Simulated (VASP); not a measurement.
# Ti3In under changes of volume

One of the cells (18.681 Å³/atom); the others are scaled copies at fixed shape and fractional positions:

```
In Ti
1.0
     0.00000    3.34305    3.34305
     3.34305    0.00000    3.34305
     3.34305    3.34305    0.00000
In Ti
1 3
Cartesian
  3.3431 3.3431 3.3431
  1.6715 1.6715 1.6715
  0.0000 0.0000 0.0000
  5.0146 5.0146 5.0146
```

The cell comes from a database or a generator and needn't be the stable form of this composition.

| Quantity | Value |
| --- | --- |
| Program | VASP 6.6.1 |
| Functional | PBEsol |
| Potentials or basis | VASP PAW PBE potentials, release 64 (In_d, Ti_sv) |
| Cutoff | 520 eV |
| k mesh | 7 × 7 × 7 |
| Occupations | fermi-dirac, width 0.05 eV |
| Spin | no spin polarisation |

```csv
volume (Å³/atom),energy over the lowest point (meV/atom),pressure (GPa)
17.216,0.00,1.2
17.582,0.02,-1.2
17.948,5.35,-3.4
18.681,29.81,-7.2
19.047,48.05,-8.8
19.414,?,?
```

Problem. What does the run at 19.414 Å³/atom give?

Solution. Energy over the lowest point 69.76 meV/atom; pressure -10.2 GPa.

Worked out: A Birch-Murnaghan fit of order 3 (a polynomial in V^(-2/3)) to the other rows has its minimum at 17.40 Å³/atom with B0 = V·E''(V) = 116 GPa and B' = 4.0. It gives 69.83 meV/atom at 19.414 Å³/atom, against the run's 69.76, and -dE/dV = -10.2 GPa, against -10.2.

Energies are extrapolated to zero smearing.

Caveats: the PAW data sets were made with another functional, which shifts forces and pressure a little.

Timing: 6 timed runs behind this (PBEsol equation of state; inputs of 4 atoms) took 35 to 40 s of wall time each (median 39 s), on one MPI rank of Intel Xeon 6975P-C (Granite Rapids). Launch command: `mpirun -np 1 vasp_std > vasp.out`. The hosts were shared with other jobs, which can slow a run.
